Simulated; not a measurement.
Crystal: LaN.

```
La N
1.0
     4.45848    0.00000    0.00000
     0.00000    4.45848    0.00000
     0.00000    0.00000    3.75611
La N
2 2
Direct
  0.00000 0.50000 0.73851
  0.50000 0.00000 0.26149
  0.00000 0.00000 0.00000
  0.50000 0.50000 0.00000
```

The cell comes from a database or a generator and needn't be the stable form of this composition.

Base run:

| Item | Value |
| --- | --- |
| Program | unnamed code |
| Functional | PBEsol |
| Potentials or basis | built-in PAW |
| Cutoff | 420 eV |
| Density cutoff | 1680 eV |
| k mesh | 6 × 6 × 7 |
| Occupations | fermi-dirac, width 0.05 eV |
| Spin | no spin polarisation |
| Hubbard terms | La f U = 6 eV |

Its results: band gap on the k mesh 1.31 eV, indirect (least direct gap 1.52 eV); pressure -0.8 GPa; largest force 0.054 eV/Å.

**Question.** The run is repeated on the same cell with these changes: hubbard terms from La f U = 6 eV to La f U = 3 eV. What comes out?

**Answer.** Band gap on the k mesh 1.44 eV, indirect (least direct gap 1.67 eV); pressure -2.5 GPa; largest force 0.118 eV/Å.

Caveats: the magnetic or orbital state may not be the lowest; odd divisions of the mesh miss points on the zone boundary, where band edges often lie, so the gap on the mesh can be too wide; spin-orbit coupling is left out, which moves the levels of the heavy elements; the PAW data sets come from PBE, with cores solved anew for the run's functional, which leaves a small shift of forces and pressure; the density of states is complete only up to the lowest level of the last band computed.

A k mesh can miss the band edges.

Not every run made on this cell is shown here.

Time and hardware: of two timed runs behind this (inputs of 4 atoms), the shorter took 28 s of wall time and the longer 33 s, on one thread of Intel Xeon at 2.3 GHz. Launch command: `dft run input.yaml --threads 1 --pin off --max-ram 3584MiB --backend cpu --events-out ev --progress --plain --runs-dir out`. The hosts were shared, so the times are rough. The program was a development build.
